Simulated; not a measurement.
## HfTc: one input, then a changed one

The cell is COD entry 1523439, as deposited and not checked against the literature; nothing was relaxed.

First run: DFT, PBE, all-electron LAPW, scalar-relativistic.

Command: `dft run input.yaml --threads 1 --pin off --max-ram 2048MiB --backend cpu --events-out ev --progress --plain --runs-dir out` The run took 79 s on 1 thread of AMD EPYC 7R43 64-Core Processor (Zen 3), with other jobs on the host, peak memory 0.6 GiB.

```yaml
crystal:
  lattice:
    - [3.27, 0.0, 0.0]
    - [0.0, 3.27, 0.0]
    - [0.0, 0.0, 3.27]
  atoms:
    - { symbol: Hf, position: [0.0, 0.0, 0.0] }
    - { symbol: Tc, position: [0.5, 0.5, 0.5] }
kpoints:
  mp_grid: { grid: [13, 13, 13] }
  band_path:
    path:
      - [0.0, 0.0, 0.0]
      - [0.0, 0.5, 0.0]
      - [0.5, 0.5, 0.0]
      - [0.0, 0.0, 0.0]
      - [0.5, 0.5, 0.5]
      - [0.0, 0.5, 0.0]
      - [0.5, 0.5, 0.5]
      - [0.5, 0.5, 0.0]
    npoints: 14
scf:
  occupations: { method: fermi_dirac, width: 0.05 }
hamiltonian:
  xc: pbe
  pseudopotentials: { kind: all_electron, lapw: { basis_error: 0.0005 } }
output:
  forces: true
  stress: true
  eigenvalues: true
  fatbands: true
  populations: true
  dos: { projected: true, de: 0.2, e_range: [-14, 8] }
```

Result: converged; pressure -0.50 GPa; 10 SCF iterations.

Spin polarisation is left out, and whether a magnetic state lies lower isn't shown here.

No spin–orbit coupling, which matters for the heavy atoms here.

The input is then changed:

```diff
@@ -22,4 +22,5 @@
 scf:
   occupations: { method: fermi_dirac, width: 0.05 }
+  mixing: { preconditioner: resta }
 hamiltonian:
   xc: pbe
@@ -29,6 +30,4 @@
   stress: true
   eigenvalues: true
-  fatbands: true
   populations: true
-  dos: { projected: true, de: 0.2, e_range: [-14, 8] }
```

Question: What does the second run give?

Answer: It converged; energy at zero smearing 0.0 meV/atom from the first run; pressure -0.50 GPa; 9 SCF iterations.
